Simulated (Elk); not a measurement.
# Ta (Im-3m) in Elk: a series of runs

One crystal, Ta, is run at these levels: PBE; tasks: equation of state.

Everything below comes from runs of Elk 11.2.3 (patched build). Logs are shortened: lines on timing, memory, paths and dates and some standing lists are left out, and cuts for length are marked.

**Measured values to compare with.**

From “Pressure effects on the electronic structure and superconductivity of (TaNb)0.67(HfZrTi)0.33 high entropy alloy”, 2019, arxiv:1910.08312, for a bulk crystal of Ta: bulk modulus 194 GPa.

The results are compared with them further down.

## Step 1: The structure

The structure is cubic, space group Im-3m (No. 229). Conventional cell: a = 3.303 Å, b = 3.303 Å, c = 3.303 Å, α = 90.00°, β = 90.00°, γ = 90.00°. Ta (site symmetry m-3m) is surrounded by 8 Ta at 2.86 Å.

## Step 2: Equation of state, PBE, 16.93 Å³/atom (volume scaled by 0.94)

Contents of run.py:

```python
from ase import Atoms
from dftd3.ase import DFTD3
from dftd4.ase import DFTD4
from ase.calculators.elk import ELK, ElkProfile

atoms = Atoms(['Ta'],
              cell=[[-1.6175709496, 1.6175709496, 1.6175709496],
                    [1.6175709496, -1.6175709496, 1.6175709496],
                    [1.6175709496, 1.6175709496, -1.6175709496]],
              scaled_positions=[[0.0000000000, 0.0000000000, 0.0000000000]],
              pbc=True)
params = {
    'tasks': [[0]],
    'xctype': 20,
    'ngridk': [11, 11, 11],
    'rgkmax': 10.0,
    'gmaxvr': 20.0,
    'lmaxapw': 10,
    'lmaxo': 8,
    'nrmtscf': 1.5,
    'nxlo': 2,
    'lorbcnd': True,
    'nempty': 8,
    'epspot': 1e-06,
    'epsengy': 1e-05,
    'maxscl': 120,
    'stype': 3,
    'swidth': 0.001837466,
    'tforce': True,
}
atoms.calc = ELK(profile=ElkProfile(command="elk", sppath="./"), directory=".", **params)
print("forces (eV/A)")
print(atoms.get_forces().round(5))
print("energy (eV)", atoms.get_potential_energy())
for name, calc in [('D3', DFTD3(method='pbe', damping='d3zero')), ('D3(BJ)', DFTD3(method='pbe', damping='d3bj')), ('D4', DFTD4(method='pbe'))]:
    copy = atoms.copy()
    copy.calc = calc
    print("dispersion", name, "energy (eV)", copy.get_potential_energy())
print("Fermi level (eV)", atoms.calc.get_fermi_level())
```

Contents of Ta.in:

```
 'Ta'                                       : spsymb
 'tantalum'                                 : spname
  -73.0000                                  : spzn
   329847.8435                              : spmass
  0.234082E-06    2.5300    44.8877    700    : rminsp, rmt, rmaxsp, nrmt
  21                                        : nstsp
   1   0   1   2.00000  T                   : nsp, lsp, ksp, occsp, spcore
   2   0   1   2.00000  T
   2   1   1   2.00000  T
   2   1   2   4.00000  T
   3   0   1   2.00000  T
   3   1   1   2.00000  T
   3   1   2   4.00000  T
   3   2   2   4.00000  T
   3   2   3   6.00000  T
   4   0   1   2.00000  T
   4   1   1   2.00000  T
   4   1   2   4.00000  T
   4   2   2   4.00000  T
   4   2   3   6.00000  T
   4   3   3   6.00000  F
   4   3   4   8.00000  F
   5   0   1   2.00000  F
   5   1   1   2.00000  F
   5   1   2   4.00000  F
   5   2   2   3.00000  F
   6   0   1   2.00000  F
   1                                        : apword
    0.1500   0  F                           : apwe0, apwdm, apwve
   0                                        : nlx
   7                                        : nlorb
   0   2                                    : lorbl, lorbord
    0.1500   0  F                           : lorbe0, lorbdm, lorbve
    0.1500   1  F
   1   2                                    : lorbl, lorbord
    0.1500   0  F                           : lorbe0, lorbdm, lorbve
    0.1500   1  F
   2   2                                    : lorbl, lorbord
    0.1500   0  F                           : lorbe0, lorbdm, lorbve
    0.1500   1  F
   3   2                                    : lorbl, lorbord
    0.1500   0  F                           : lorbe0, lorbdm, lorbve
    0.1500   1  F
   3   2                                    : lorbl, lorbord
    0.1500   0  F                           : lorbe0, lorbdm, lorbve
   -0.8655   0  T
   0   2                                    : lorbl, lorbord
    0.1500   0  F                           : lorbe0, lorbdm, lorbve
   -2.6690   0  T
   1   2                                    : lorbl, lorbord
    0.1500   0  F                           : lorbe0, lorbdm, lorbve
   -1.3498   0  T
```

Potentials or basis: APW+lo converged.

Launch:

```
> OMP_NUM_THREADS=2 python run.py
```

INFO.OUT:

```text
┌─────────────────────────┐
│ Elk code version 11.2.3 │
└─────────────────────────┘

All units are atomic (Hartree, Bohr, etc.)

┌─────────────────────────────────────────────────┐
│ Ground-state run starting from atomic densities │
└─────────────────────────────────────────────────┘

Lattice vectors :
  -3.056766084       3.056766084       3.056766084
   3.056766084      -3.056766084       3.056766084
   3.056766084       3.056766084      -3.056766084

Reciprocal lattice vectors :
  0.3549016543E-16   1.027750429       1.027750429
   1.027750429      0.3549016543E-16   1.027750429
   1.027750429       1.027750429      0.3549016543E-16

Unit cell volume      :    114.2474747
Brillouin zone volume :    2.171165831

Muffin-tin inner radius fraction :   0.1000000000E-01

Nuclei treated as point charges

Species : 1 (Ta)
 parameters loaded from : Ta.in
 name : tantalum
 nuclear charge    :   -73.00000000
 electronic charge :    73.00000000
 atomic mass :    329847.8435
 muffin-tin radius :    2.530000000
 number of radial points in muffin-tin :   1049
 inner part over the whole radius :   0.9954742359E-02
 number on inner part of muffin-tin    :    758
 approximate nuclear radius :   0.1005189763E-03
 number of mesh points to nuclear radius :    409
 atomic positions (lattice), magnetic fields (Cartesian) :
  1 :   0.00000000  0.00000000  0.00000000    0.00000000  0.00000000  0.00000000

Total number of atoms per unit cell :    1
Total muffin-tin volume :    67.83442887
 ratio of muffin-tin to unit cell volume :   0.5937499191

Spin treatment :
 spin-unpolarised

Number of Bravais lattice symmetries :   48
Number of crystal symmetries         :   48
Crystal has inversion symmetry
Real symmetric eigensolver will be used

k-point grid :     11    11    11
k-point offset :    0.000000000       0.000000000       0.000000000
k-point set is reduced with full crystal symmetry group
Total number of k-points :       56

Muffin-tin radius times maximum |G+k| :    10.00000000
 using average radius
Maximum |G+k| for APW functions       :    3.952569170
Maximum (1/2)|G+k|²                   :    7.811401522
Maximum |G| for potential and density :    20.00000000
Constant for pseudocharge density :   13
 order of it for each species :   20
 order of it for pair densities of each species (exact exchange by exxq0 0: 22) :   19
Radial integration step length :    1

G-vector grid sizes :     35    35    35
Number of G-vectors :    15587

Maximum angular momentum used for
 APW functions            :   10
 outer part of muffin-tin :    8
 inner part of muffin-tin :    2

Total nuclear charge    :   -73.00000000
Total core charge       :    46.00000000
Total valence charge    :    27.00000000
Total excess charge     :    0.000000000
Total electronic charge :    73.00000000

Effective Wigner radius, rₛ :   0.7202418953

Number of empty states         :      8
Total number of valence states :     22
Total number of core states    :     46

Conduction state local-orbitals added automatically
Third-order local-orbitals added for an l without core states : F
Total number of local-orbitals :    128

Exchange-correlation functional :     20     0     0
 Perdew-Burke-Ernzerhof, Phys. Rev. Lett. 77, 3865 (1996)
 gradient requirement :    1
 generalised gradient approximation (GGA)

Smearing type :    3
[... 16 lines left out ...]

Energies :
 Fermi                       :     0.30797029792186
 sum of occupied eigenvalues :     -9558.5427664108
 electron kinetic            :      17537.421230973
 core electron kinetic       :      16953.216994770
 Coulomb                     :     -32846.584631165
 Coulomb potential           :     -26679.304359806
 nuclear-nuclear             :     -1586.1104939358
 electron-nuclear            :     -35875.666806986
 Madelung                    :     -19506.932451262
 xc potential                :     -416.65963757790
 exchange                    :     -313.00404301511
 correlation                 :     -4.4318056302326
 electron entropic           :    -0.28642821469208E-03
[... 35 lines left out ...]
 Madelung                    :     -19507.111402645
 xc potential                :     -416.74422709715
 exchange                    :     -313.01034308668
 correlation                 :     -4.4318367031699
 electron entropic           :    -0.28461895664264E-03
 total energy                :     -15626.728265894

Density of states at Fermi energy :    25.57329519
 (states/Hartree/unit cell)

Estimated indirect band gap :   0.1502114031E-02
 from k-point 44 to k-point 3
Estimated direct band gap   :   0.1903486906E-01
 at k-point 28

Charges :
 core                        :    46.00000000
 valence                     :    27.00000000
 interstitial                :    1.984819394
 muffin-tins (core leakage)
  species : 1 (Ta)
   atom 1                    :    71.01518061     (  0.4722960654E-06)
 total in muffin-tins        :    71.01518061
 total calculated charge     :    73.00009603
 total charge                :    73.00000000
 error                       :   0.9602631624E-04

RMS change in Kohn-Sham potential (target) :   0.1255852660     (  0.1000000000E-05)
Absolute change in total energy (target)   :   0.1287306284     (  0.1000000000E-04)

[... 13 loops left out; their totals and residuals stand in TOTENERGY.OUT and RMSDVS.OUT ...]

┌──────────────────┐
│ Loop number : 16 │
└──────────────────┘

Energies :
 Fermi                       :     0.51427878433268
 sum of occupied eigenvalues :     -9547.8430284365
 electron kinetic            :      17542.207836718
 core electron kinetic       :      16953.318236540
 Coulomb                     :     -32850.652933078
 Coulomb potential           :     -26674.449001725
 nuclear-nuclear             :     -1586.1104939358
 electron-nuclear            :     -35888.319274255
 Madelung                    :     -19513.428432216
 xc potential                :     -415.60186342992
 exchange                    :     -313.23893953640
 correlation                 :     -4.4322887400515
 electron entropic           :    -0.22607922943292E-03
 total energy                :     -15626.116550716

Density of states at Fermi energy :    16.85366573
 (states/Hartree/unit cell)

Estimated indirect band gap :   0.5446752097E-02
 from k-point 34 to k-point 28
Estimated direct band gap   :   0.1393035992E-01
 at k-point 3

Charges :
 core                        :    46.00000000
 valence                     :    27.00000000
 interstitial                :    1.881768738
 muffin-tins (core leakage)
  species : 1 (Ta)
   atom 1                    :    71.11823126     (  0.3903901060E-06)
 total in muffin-tins        :    71.11823126
 total calculated charge     :    73.00010130
 total charge                :    73.00000000
 error                       :   0.1012984802E-03

RMS change in Kohn-Sham potential (target) :   0.1091160880E-07 (  0.1000000000E-05)
Absolute change in total energy (target)   :   0.8360082575E-05 (  0.1000000000E-04)

Convergence targets achieved

┌──────────────────┐
│ Loop number : 17 │
└──────────────────┘

Energies :
 Fermi                       :     0.51427878510694
 sum of occupied eigenvalues :     -9547.8430284532
 electron kinetic            :      17542.207836724
 core electron kinetic       :      16953.318236553
 Coulomb                     :     -32850.652933210
 Coulomb potential           :     -26674.449001792
 nuclear-nuclear             :     -1586.1104939358
 electron-nuclear            :     -35888.319274436
 Madelung                    :     -19513.428432314
 xc potential                :     -415.60186338530
 exchange                    :     -313.23893953786
 correlation                 :     -4.4322887398682
 electron entropic           :    -0.22607923205719E-03
 total energy                :     -15626.116550843

Density of states at Fermi energy :    16.85366611
 (states/Hartree/unit cell)

Estimated indirect band gap :   0.5446751689E-02
 from k-point 34 to k-point 28
Estimated direct band gap   :   0.1393035997E-01
 at k-point 3

Charges :
 core                        :    46.00000000
 valence                     :    27.00000000
 interstitial                :    1.881768733
 muffin-tins (core leakage)
  species : 1 (Ta)
   atom 1                    :    71.11823127     (  0.3903922234E-06)
 total in muffin-tins        :    71.11823127
 total calculated charge     :    73.00010130
 total charge                :    73.00000000
 error                       :   0.1012984758E-03

┌──────────────────────────────┐
│ Self-consistent loop stopped │
└──────────────────────────────┘

Wrote STATE.OUT

Warning : forces can be off the total's slope at a low rgkmax or by a GGA

Forces :
 species :    1 (Ta)
  atom :    1
   Hellmann-Feynman          :     0.00000000   -0.00000000    0.00000000
   IBS                       :     0.00000000    0.00000000   -0.00000000
   total force               :     0.00000000    0.00000000    0.00000000
   total magnitude           :     0.00000000
```

Wall time 21 s (2 threads of Arm Neoverse V1, shared host); peak memory 0.11 GiB.

What came out:

* Free energy: -425208.2930 eV
* Band gap on the k mesh: none (metal or under the smearing width)
* Density of states at the Fermi level: 0.62 states/eV per cell

Caveat: forces at this basis size can be off by some per cent.

## Step 3: Equation of state, PBE, 17.29 Å³/atom (volume scaled by 0.96)

Changes to run.py since step 2:

```diff
@@ -6,5 +6,5 @@
 atoms = Atoms(['Ta'],
-              cell=[[-1.6175709496, 1.6175709496, 1.6175709496],
-                    [1.6175709496, -1.6175709496, 1.6175709496],
-                    [1.6175709496, 1.6175709496, -1.6175709496]],
+              cell=[[-1.6289626696, 1.6289626696, 1.6289626696],
+                    [1.6289626696, -1.6289626696, 1.6289626696],
+                    [1.6289626696, 1.6289626696, -1.6289626696]],
               scaled_positions=[[0.0000000000, 0.0000000000, 0.0000000000]],
```

Ta.in is that of step 2.

Potentials or basis: APW+lo converged.

Launch:

```
> OMP_NUM_THREADS=2 python run.py
```

Wall time 21 s (2 threads of Arm Neoverse V1, shared host); peak memory 0.11 GiB.

It converged, with:

```
Free energy                          : -425208.3251 eV
Band gap on the k mesh               : none (metal or under the smearing width)
Density of states at the Fermi level : 0.64 states/eV per cell
```

Caveat: forces at this basis size can be off by some per cent.

## Step 4: Equation of state, PBE, 17.65 Å³/atom (volume scaled by 0.98)

Changes to run.py since step 3:

```diff
@@ -6,5 +6,5 @@
 atoms = Atoms(['Ta'],
-              cell=[[-1.6289626696, 1.6289626696, 1.6289626696],
-                    [1.6289626696, -1.6289626696, 1.6289626696],
-                    [1.6289626696, 1.6289626696, -1.6289626696]],
+              cell=[[-1.6401972500, 1.6401972500, 1.6401972500],
+                    [1.6401972500, -1.6401972500, 1.6401972500],
+                    [1.6401972500, 1.6401972500, -1.6401972500]],
               scaled_positions=[[0.0000000000, 0.0000000000, 0.0000000000]],
```

Ta.in is that of step 3.

Launch:

```
> OMP_NUM_THREADS=2 python run.py
```

Run time: 21 s. Hardware: 2 threads of Arm Neoverse V1, shared host; peak memory 0.1 GiB.

Results (log left out):

```
Free energy                          : -425208.3458 eV
Band gap on the k mesh               : none (metal or under the smearing width)
Density of states at the Fermi level : 0.75 states/eV per cell
```

Caveat: forces at this basis size can be off by some per cent.

## Step 5: Equation of state, PBE, 18.01 Å³/atom

Changes to run.py since step 4:

```diff
@@ -6,5 +6,5 @@
 atoms = Atoms(['Ta'],
-              cell=[[-1.6401972500, 1.6401972500, 1.6401972500],
-                    [1.6401972500, -1.6401972500, 1.6401972500],
-                    [1.6401972500, 1.6401972500, -1.6401972500]],
+              cell=[[-1.6512800000, 1.6512800000, 1.6512800000],
+                    [1.6512800000, -1.6512800000, 1.6512800000],
+                    [1.6512800000, 1.6512800000, -1.6512800000]],
               scaled_positions=[[0.0000000000, 0.0000000000, 0.0000000000]],
```

Ta.in is that of step 4.

Launch:

```
> OMP_NUM_THREADS=2 python run.py
```

Wall time 22 s (2 threads of Arm Neoverse V1, shared host); peak memory 0.1 GiB.

The run converged. Its results:

```yaml
Free_energy: -425208.3562 eV
Band_gap_on_the_k_mesh: none (metal or under the smearing width)
Density_of_states_at_the_Fermi_level: 0.91 states/eV per cell
```

Caveat: forces at this basis size can be off by some per cent.

## Step 6: Equation of state, PBE, 18.37 Å³/atom (volume scaled by 1.02)

Changes to run.py since step 5:

```diff
@@ -6,5 +6,5 @@
 atoms = Atoms(['Ta'],
-              cell=[[-1.6512800000, 1.6512800000, 1.6512800000],
-                    [1.6512800000, -1.6512800000, 1.6512800000],
-                    [1.6512800000, 1.6512800000, -1.6512800000]],
+              cell=[[-1.6622159478, 1.6622159478, 1.6622159478],
+                    [1.6622159478, -1.6622159478, 1.6622159478],
+                    [1.6622159478, 1.6622159478, -1.6622159478]],
               scaled_positions=[[0.0000000000, 0.0000000000, 0.0000000000]],
```

Ta.in is that of step 5.

Potentials or basis: APW+lo converged.

Launch:

```
> OMP_NUM_THREADS=2 python run.py
```

It took 22 s on 2 threads of Arm Neoverse V1, shared host; peak memory 0.1 GiB.

The run converged. Its results:

- Free energy: -425208.3575 eV
- Band gap on the k mesh: none (metal or under the smearing width)
- Density of states at the Fermi level: 1.09 states/eV per cell

Caveat: forces at this basis size can be off by some per cent.

## Step 7: Equation of state, PBE, 18.73 Å³/atom (volume scaled by 1.04)

Changes to run.py since step 6:

```diff
@@ -6,5 +6,5 @@
 atoms = Atoms(['Ta'],
-              cell=[[-1.6622159478, 1.6622159478, 1.6622159478],
-                    [1.6622159478, -1.6622159478, 1.6622159478],
-                    [1.6622159478, 1.6622159478, -1.6622159478]],
+              cell=[[-1.6730098603, 1.6730098603, 1.6730098603],
+                    [1.6730098603, -1.6730098603, 1.6730098603],
+                    [1.6730098603, 1.6730098603, -1.6730098603]],
               scaled_positions=[[0.0000000000, 0.0000000000, 0.0000000000]],
```

Ta.in is that of step 6.

Launch:

```
> OMP_NUM_THREADS=2 python run.py
```

Run time: 23 s. Hardware: 2 threads of Arm Neoverse V1, shared host; peak memory 0.11 GiB.

The run converged. Its results:

```
Free energy                          : -425208.3505 eV
Band gap on the k mesh               : none (metal or under the smearing width)
Density of states at the Fermi level : 1.24 states/eV per cell
```

Caveat: forces at this basis size can be off by some per cent.

## Step 8: Equation of state, PBE, 19.09 Å³/atom (volume scaled by 1.06)

Changes to run.py since step 7:

```diff
@@ -6,5 +6,5 @@
 atoms = Atoms(['Ta'],
-              cell=[[-1.6730098603, 1.6730098603, 1.6730098603],
-                    [1.6730098603, -1.6730098603, 1.6730098603],
-                    [1.6730098603, 1.6730098603, -1.6730098603]],
+              cell=[[-1.6836662614, 1.6836662614, 1.6836662614],
+                    [1.6836662614, -1.6836662614, 1.6836662614],
+                    [1.6836662614, 1.6836662614, -1.6836662614]],
               scaled_positions=[[0.0000000000, 0.0000000000, 0.0000000000]],
```

Ta.in is that of step 7.

Launch:

```
> OMP_NUM_THREADS=2 python run.py
```

Wall time 23 s (2 threads of Arm Neoverse V1, shared host); peak memory 0.11 GiB.

It converged, with:

```
Free energy                          : -425208.3359 eV
Band gap on the k mesh               : none (metal or under the smearing width)
Density of states at the Fermi level : 1.36 states/eV per cell
```

Caveat: forces at this basis size can be off by some per cent.

## Step 9: Equation of state, PBE

Changes to run.py since step 8:

```diff
@@ -6,5 +6,5 @@
 atoms = Atoms(['Ta'],
-              cell=[[-1.6836662614, 1.6836662614, 1.6836662614],
-                    [1.6836662614, -1.6836662614, 1.6836662614],
-                    [1.6836662614, 1.6836662614, -1.6836662614]],
+              cell=[[-1.6512800000, 1.6512800000, 1.6512800000],
+                    [1.6512800000, -1.6512800000, 1.6512800000],
+                    [1.6512800000, 1.6512800000, -1.6512800000]],
               scaled_positions=[[0.0000000000, 0.0000000000, 0.0000000000]],
```

Potentials or basis: APW+lo converged.

Launch:

```
> OMP_NUM_THREADS=2 python run.py
```

Wall time 2.5 min (2 threads of Arm Neoverse V1, shared host).

It converged, with:

- Equilibrium volume: 18.24 Å³/atom
- Bulk modulus: 194 GPa
- Pressure derivative of the bulk modulus: 4.3

Energy against volume, from the lowest point:
| volume (Å³/atom) | energy (meV/atom) |
| --- | --- |
| 16.930 | 64.47 |
| 17.290 | 32.33 |
| 17.650 | 11.68 |
| 18.010 | 1.25 |
| 18.371 | 0.00 |
| 18.731 | 6.98 |
| 19.091 | 21.57 |

## Step 10: Comparison with measurements

Step 9. A measured bulk modulus of Ta is 194 GPa (quoted in “Pressure effects on the electronic structure and superconductivity of (TaNb)0.67(HfZrTi)0.33 high entropy alloy”, 2019, arxiv:1910.08312); the calculated 194 GPa misses it by -0.1 %. The fit is for a static lattice scaled at fixed shape and fixed fractional positions.
